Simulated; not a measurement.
input.yaml

```yaml
crystal:
  lattice:
    - [3.9655619698, 0.0, 0.0]
    - [0.0, 3.9655619698, 0.0]
    - [0.0, 0.0, 3.9655619698]
  atoms:
    - { symbol: Mn, position: [0.0, 0.0, 0.0], spin: 4.18 }
    - { symbol: Pt, position: [0.0, 0.5, 0.5], spin: 0.16 }
    - { symbol: Pt, position: [0.5, 0.0, 0.5], spin: 0.16 }
    - { symbol: Pt, position: [0.5, 0.5, 0.0], spin: 0.16 }
basis:
  ecutwfc: 420
kpoints:
  mp_grid: { grid: [12, 12, 12] }
hamiltonian:
  xc: pbe
scf:
  occupations: { method: gaussian, width: 0.1 }
output:
  forces: true
  stress: true
  eigenvalues: true
  populations: true
magnetization:
  spin_polarized: true
```

Command:
```bash
dft run input.yaml --threads 1 --pin off --max-ram 2560MiB --backend cpu --events-out ev --progress --plain --runs-dir out
```

Level of theory: DFT PBE, scalar-relativistic, plane waves, PAW.

Part of what the program printed, abridged:

```
Pseudopotentials: kind: paw
Pseudopotential: Mn, paw, valence charge 15, recommended cutoff 420 eV (normal)
Pseudopotential: Pt, paw, valence charge 18, recommended cutoff 420 eV (normal)
Functional definition: PBE
Crystal: 4 atoms, lattice volume = 62.361 Å³
Basis set: ecut = 420 eV, 1213 PW (Γ), exchange–correlation on 54×54×54 points (8 copies of the dense FFT grid, shifted against one another)
Bands: 45, of which v1, the nominal top of the filled ones, is band 35 counted from 1 (34 counted from 0)
Symmetry: 48 space group operations
Space group: Pm-3m (ITA 221), of the structure as read, at distance tolerance 4.0e-5 Å
Magnetic group: BNS 221.92 (UNI 1594), of the structure as read, at distance tolerance 4.0e-5 Å
k-points: 84 of 1728
Initial density: superposition of atomic densities (chi_scale 0.1, normalization cell, long waves kept (reshape's long-wave potential 0.00 eV rms))
Starting moments: Σ|m| = 4.66 μB on 4 of 4 sites
Initial wavefunctions: pseudopotential atomic-orbital guess
Functional: x = pbe(κ = 0.804, μ = 0.21951497), c = pbe(β = 0.06672455)
SCF iter   1: F=—  HF=-41470.403145 eV  |F-HF|=—  |Δ(HF+E_count)|=         —  Δρ=7.62e-2 (↑7.03e-2 ↓7.62e-2) dr2=1.87e1  dr2_m=4.64e-2  M=4.378 μB ∫|m|=4.475 μB  β_m=0.30  ethr=3.10e-3  ⟨swp⟩=5.4  Hψ=24164  notcnv=0  defer=126
Mixer restart at iter 1: flushing history
spin=Collinear: Kerker preconditioning applied to the charge; magnetization (m = ρ↑ − ρ↓) channel mixes plain (no charge-response kernel on spin).
SCF iter   2: F=—  HF=-41470.216833 eV  |F-HF|=—  |Δ(HF+E_count)|=   1.86e-1  Δρ=4.80e-2 (↑3.86e-2 ↓4.80e-2) dr2=7.64e0  dr2_m=1.71e-2  M=4.335 μB ∫|m|=4.476 μB  β_m=0.49  ethr=3.10e-3  ⟨swp⟩=2.5  Hψ=13605  notcnv=0  defer=625
SCF iter   3: F=—  HF=-41469.315066 eV  |F-HF|=—  |Δ(HF+E_count)|=   9.02e-1  Δρ=1.23e-2 (↑1.14e-2 ↓1.23e-2) dr2=6.96e-1  dr2_m=1.56e-3  M=4.322 μB ∫|m|=4.538 μB  β_m=0.56  ethr=3.10e-3  ⟨swp⟩=2.4  Hψ=12683  notcnv=0  defer=618
SCF iter   4: F=—  HF=-41469.124839 eV  |F-HF|=—  |Δ(HF+E_count)|=   1.90e-1  Δρ=8.62e-3 (↑8.03e-3 ↓8.62e-3) dr2=1.05e-1  dr2_m=1.06e-3  M=4.283 μB ∫|m|=4.538 μB  β_m=0.78  ethr=1.01e-3  ⟨swp⟩=2.1  Hψ=10189  notcnv=0  defer=609
SCF iter   5: F=—  HF=-41469.234663 eV  |F-HF|=—  |Δ(HF+E_count)|=   1.10e-1  Δρ=5.08e-3 (↑1.59e-3 ↓5.08e-3) dr2=2.30e-2  dr2_m=2.38e-3  M=4.262 μB ∫|m|=4.527 μB  β_m=0.89  ethr=1.53e-4  ⟨swp⟩=2.0  Hψ=12457  notcnv=0  defer=617
SCF iter   6: F=—  HF=-41469.244704 eV  |F-HF|=—  |Δ(HF+E_count)|=   1.00e-2  Δρ=1.98e-3 (↑1.98e-3 ↓5.27e-4) dr2=2.50e-3  dr2_m=3.49e-4  M=4.260 μB ∫|m|=4.530 μB  β_m=0.94  ethr=3.33e-5  ⟨swp⟩=2.0  Hψ=14126  notcnv=0  defer=617
SCF iter   7: F=—  HF=-41469.244409 eV  |F-HF|=—  |Δ(HF+E_count)|=   2.95e-4  Δρ=3.23e-4 (↑3.23e-4 ↓2.24e-4) dr2=1.48e-4  dr2_m=2.22e-6  M=4.257 μB ∫|m|=4.527 μB  β_m=0.97  ethr=3.62e-6  ⟨swp⟩=2.0  Hψ=11304  notcnv=0  defer=617
SCF iter   8: F=—  HF=-41469.244379 eV  |F-HF|=—  |Δ(HF+E_count)|=   3.04e-5  Δρ=6.86e-5 (↑4.86e-5 ↓6.86e-5) dr2=1.14e-5  dr2_m=1.30e-7  M=4.257 μB ∫|m|=4.526 μB  β_m=0.99  ethr=2.15e-7  ⟨swp⟩=2.0  Hψ=9713  notcnv=0  defer=617
SCF iter   9: F=—  HF=-41469.244383 eV  |F-HF|=—  |Δ(HF+E_count)|=   3.67e-6  Δρ=2.56e-5 (↑2.56e-5 ↓1.08e-5) dr2=2.70e-7  dr2_m=1.53e-7  M=4.257 μB ∫|m|=4.526 μB  β_m=0.99  ethr=1.65e-8  ⟨swp⟩=2.1  Hψ=10299  notcnv=0  defer=617
SCF iter  10: F=—  HF=-41469.244383 eV  |F-HF|=—  |Δ(HF+E_count)|=   4.29e-8  Δρ=4.35e-6 (↑4.35e-6 ↓3.61e-6) dr2=4.69e-8  dr2_m=5.92e-10  M=4.257 μB ∫|m|=4.526 μB  β_m=1.00  ethr=3.91e-10  ⟨swp⟩=2.2  Hψ=10974  notcnv=0  defer=617
SCF iter  11: F=-41469.244382 eV  HF=-41469.244383 eV  |F-HF|=5.79e-8  |Δ(HF+E_count)|=   2.04e-9  Δρ=4.86e-6 (↑4.86e-6 ↓4.38e-6) dr2=6.10e-8  dr2_m=3.04e-10  M=4.256 μB ∫|m|=4.526 μB  ethr=6.80e-11  ⟨swp⟩=7.9  Hψ=31894  notcnv=0
SCF 1 converged in 11 iterations: F = -41469.244382 eV  dr2 = 6.10e-8
SCF converged after 11 iterations
Magnetization: 4.2565 μB (36.6282 up, 32.3718 down)
Absolute magnetization: 4.5288 μB (∫|ρ↑−ρ↓|, with the PAW one-centre terms)
Spin contamination: 0.2429 ħ² per cell (⟨S²⟩ above its minimum at these occupations)
Per-site moments (μB) at R_I (Å): [(3.84874816, 1.15668125), (0.13858092, 1.15668125), (0.13858092, 1.15668125), (0.13858092, 1.15668125)]
Free energy (F): -41469.244382 eV
Harris-Foulkes:  -41469.244383 eV  (|F-HF|=5.79e-8)
Internal energy: -41469.226874 eV  (E = F + TS)
E sigma→0 (E₀):  -41469.235628 eV
Entropy (-TS):   -0.017508 eV (-4.377 meV/atom)
Fermi energy:    20.077353 eV
--- Per-component energies (eV) ---
  E_band       = -710.402483
  E_kinetic    = 2209.761310
  E_local      = -6508.445442  (includes V_loc(G=0)·N_el)
  E_nonlocal   = 845.810452
  E_hartree    = 2481.448691
  E_xc         = -896.946974
  E_vxc        = -1051.165241  (∫ρ·V_xc dr)
  E_paw        = -29665.324710  (= ΣΔE_a)
  E_vpaw       = -1169.263577  (= ΣTr[D̂ρ^β])
  E_aug_tail   = 0.000596  (compensation charges beyond the density's cutoff)
  E_ewald      = -9935.530798
  E_smearing   = -0.017508  (= −TS)
--- Forces (eV/Å), atoms counted from 1 ---
  atom   1  Mn     0.00000000     0.00000000     0.00000000
  atom   2  Pt     0.00000000     0.00000000     0.00000000
  atom   3  Pt     0.00000000     0.00000000     0.00000000
  atom   4  Pt     0.00000000     0.00000000     0.00000000
--- Stress (GPa, compression-positive) ---
       -5.943595       0.000000       0.000000
        0.000000      -5.943595       0.000000
        0.000000       0.000000      -5.943595
  P = ⅓ Tr σ = -5.9436 GPa (-59.436 kbar)
--- Band table (eV; the first three rows and the last of 168) ---
  k-point 0 ↑: bands = ["-78.2334", "-78.2053", "-78.2053", "-60.9419", "-32.5988", "-32.5988", "-32.5988", "-32.3964", "-32.3964", "-32.3964", "-32.3168", "-32.3168", "-32.3168", "-29.6743", "-29.6743", "-29.6743", "10.8135", "13.6250", "14.1608", "14.1608", "14.3720", "14.3720", "14.3720", "16.9485", "16.9485", "16.9485", "18.5244", "18.5244", "19.6618", "19.6618", "19.8104", "19.8104", "19.8104", "20.1591", "20.5893", "20.5893", "20.5893", "21.9070", "21.9070", "21.9070", "27.9750", "27.9750", "29.6211", "30.9192", "30.9192"]
  k-point 1 ↑: bands = ["-78.2330", "-78.2057", "-78.2053", "-60.9419", "-32.5961", "-32.5961", "-32.5942", "-32.3971", "-32.3971", "-32.3966", "-32.3216", "-32.3187", "-32.3187", "-29.6747", "-29.6744", "-29.6744", "10.8999", "13.6797", "14.1862", "14.2280", "14.4033", "14.4212", "14.4212", "16.9010", "16.9833", "16.9833", "18.4780", "18.5413", "19.5782", "19.5782", "19.5823", "19.6327", "19.8092", "20.0868", "20.2700", "20.2700", "20.5895", "21.4619", "22.4217", "22.4217", "27.9291", "28.1946", "29.7713", "30.9616", "30.9616"]
  k-point 2 ↑: bands = ["-78.2317", "-78.2070", "-78.2053", "-60.9419", "-32.5885", "-32.5885", "-32.5809", "-32.3995", "-32.3995", "-32.3971", "-32.3358", "-32.3239", "-32.3239", "-29.6757", "-29.6748", "-29.6748", "11.1549", "13.8344", "14.2545", "14.4232", "14.4950", "14.5680", "14.5680", "16.7652", "17.0863", "17.0863", "18.3430", "18.5901", "18.9478", "18.9478", "19.3560", "19.5307", "19.8061", "19.8700", "19.8700", "19.8937", "20.4523", "20.5900", "23.3613", "23.3613", "27.8012", "28.1713", "30.7485", "30.8389", "30.8389"]
  k-point 83 ↓: bands = ["-78.1168", "-78.1168", "-78.1168", "-56.7568", "-32.6013", "-32.4191", "-32.4191", "-32.4191", "-32.2451", "-32.2451", "-32.1781", "-32.1781", "-32.1781", "-25.5733", "-25.5733", "-25.5733", "13.8929", "13.8929", "13.8929", "14.0474", "16.6085", "16.6085", "16.6085", "17.5454", "17.5454", "17.5454", "18.2453", "18.2453", "19.8677", "19.8951", "19.8951", "19.8951", "20.3106", "20.3106", "20.3106", "22.0185", "22.0185", "22.0185", "22.4448", "22.4448", "25.6930", "25.6930", "25.6930", "27.9955", "34.9003"]
--- Löwdin populations: 4 sites ---
  site symbol q [e]    m [muB]
     0     Mn     14.4240     3.9435
     1     Pt     17.9761     0.1284
     2     Pt     17.9761     0.1284
     3     Pt     17.9761     0.1284
  spilling = 0.009387 (of n_electrons = 69.000000)
```

Self-consistency was reached.

It took 44 s on 1 thread of Arm Neoverse V1, on a shared host, peak memory 0.58 GiB.

Spin-orbit coupling is left out, which matters for the bands of heavy elements. Only parallel moments were tried here.